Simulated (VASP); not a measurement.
Write the native input for VASP 6.6.1 that does the following.

```yaml
Task: RPA correlation energy
Functional: PBE
Potentials_or_basis: VASP PAW PBE potentials, release 64 (Br_GW, H_GW)
Cutoff: 350 eV
k_mesh: 4 × 4 × 4
Occupations: gaussian, width 0.05 eV
Spin: no spin polarisation
Cutoff_of_the_response_function: 200
Frequency_points: 8
Further_INCAR_settings: ALGO = ACFDT; EDIFF = 1e-08; NBANDS = 752
```

HBr:

```
CELL_PARAMETERS angstrom
0.00000 2.85711 3.07139
2.81405 0.00000 3.07139
2.81405 2.85711 0.00000
ATOMIC_POSITIONS crystal
Br 0.50000 0.50000 0.50000
H 0.00000 0.00000 0.00000
```

The cell isn't the ideal one: volume scaled by 1.04.

One way to write it, as run:

POSCAR

```
HBr
1.0
    0.0000000000      2.8571095188      3.0713927327
    2.8140502441      0.0000000000      3.0713927327
    2.8140502441      2.8571095188      0.0000000000
Br H
1 1
Direct
    0.5000000000      0.5000000000      0.5000000000
    0.0000000000      0.0000000000      0.0000000000
```

INCAR.step1

```
SYSTEM = HBr
PREC = Accurate
ENCUT = 350
EDIFF = 1E-8
ISMEAR = 0
SIGMA = 0.05
LREAL = .False.
LASPH = .True.
NELM = 80
ALGO = Normal
LWAVE = .True.
LCHARG = .False.
GGA = PE
```

INCAR.step2

```
SYSTEM = HBr
PREC = Accurate
ENCUT = 350
EDIFF = 1E-8
ISMEAR = 0
SIGMA = 0.05
LREAL = .False.
LASPH = .True.
NELM = 1
ALGO = EIGENVAL
LWAVE = .False.
LCHARG = .False.
GGA = PE
LHFCALC = .True.
AEXX = 1.0
ALDAC = 0.0
AGGAC = 0.0
ISTART = 1
PRECFOCK = Fast
```

INCAR.step3

```
SYSTEM = HBr
PREC = Accurate
ENCUT = 350
EDIFF = 1E-8
ISMEAR = 0
SIGMA = 0.05
LREAL = .False.
LASPH = .True.
NELM = 1
ALGO = Exact
LWAVE = .True.
LCHARG = .False.
GGA = PE
NBANDS = 752
LOPTICS = .True.
ISTART = 1
```

INCAR.step4

```
SYSTEM = HBr
PREC = Accurate
ENCUT = 350
EDIFF = 1E-8
ISMEAR = 0
SIGMA = 0.05
LREAL = .False.
LASPH = .True.
NELM = 80
ALGO = ACFDT
LWAVE = .False.
LCHARG = .False.
GGA = PE
NBANDS = 752
ENCUTGW = 200
NOMEGA = 8
ISTART = 1
PRECFOCK = Fast
```

KPOINTS

```
Automatic mesh
0
Gamma
  4 4 4
  0 0 0
```

Potentials or basis: VASP PAW PBE potentials, release 64 (Br_GW, H_GW).

Launch:

```sh
$ cat potpaw_PBE.64/Br_GW/POTCAR potpaw_PBE.64/H_GW/POTCAR > POTCAR
$ cp INCAR.step1 INCAR
$ mpirun -np 1 vasp_std > vasp.out
$ cp INCAR.step2 INCAR
$ mpirun -np 1 vasp_std > vasp.out
$ cp INCAR.step3 INCAR
$ mpirun -np 1 vasp_std > vasp.out
$ cp INCAR.step4 INCAR
$ mpirun -np 1 vasp_std > vasp.out
```

It gave:

```yaml
Band_gap_on_the_k_mesh_mean-field_level: none (metal or under the smearing width)
RPA_correlation_energy: -6.580 eV/atom
RPA_total_energy_per_cell: -19.522 eV
RPA_correlation_energy_per_cell: -13.160 eV
```

Caveat: the k mesh is coarse (spacing up to 0.47 Å⁻¹), so the values aren't converged; the ground state has no gap, which makes the many-body step unreliable.

It took 12 min on 1 thread of AMD EPYC 9R45 96-Core Processor (Zen 5), on a shared host, peak memory 0.82 GiB.
